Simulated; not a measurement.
The system is HfO2.

```xyz
3
Lattice="0.0000 2.5575 2.5575 2.5575 0.0000 2.5575 2.5575 2.5575 0.0000" Properties=species:S:1:pos:R:3 pbc="T T T"
Hf    0.0000    0.0000    0.0000
O     3.8363    3.8363    3.8363
O     1.2788    1.2788    1.2788
```

Measurements of this composition are mostly on another form, of space group No. 14.

Program: an electronic-structure code. Alike in all runs: potentials or basis all-electron LAPW, scalar-relativistic; no spin polarisation; cell as given.

Question: Order these runs on this cell by their band gap on the k mesh, lowest first.
A. level r2SCAN; k mesh 9 × 9 × 9; cutoff (eV) 343; smearing fermi-dirac 0.05 eV; basis error allowed 0.002 eV/atom; mesh quality not flagged
B. level PBE; k mesh 5 × 5 × 5; cutoff (eV) 327; smearing fermi-dirac 0.03 eV; basis error allowed 0.003 eV/atom; mesh quality coarse
C. level PBE; k mesh 4 × 4 × 4; cutoff (eV) 343; smearing fermi-dirac 0.04 eV; basis error allowed 0.002 eV/atom; mesh quality coarse

Answer: C (3.71 eV), B (4.01 eV), A (4.31 eV).

Caveats: some runs use coarse meshes; spin-orbit coupling is left out, which moves the levels of the heavy elements; an odd mesh through Γ misses points on the zone boundary, where band edges often lie (some runs); the mesh misses the band edges, which the band path finds closer together (some runs).

Not every run made on this cell is shown here.

Wall-clock times with 3 atoms in the input: PBE single point (2 runs), 2.1 to 6 s each; r2SCAN band structure, 15 s. They ran on 2 threads of various Arm Neoverse and Intel Xeon processors. Launch command: `dft run input.yaml --threads 2 --pin off --max-ram 6144MiB --backend cpu --events-out ev --progress --plain --runs-dir out`. This isn't a like-for-like benchmark. The hosts were shared, and the program was a development build.
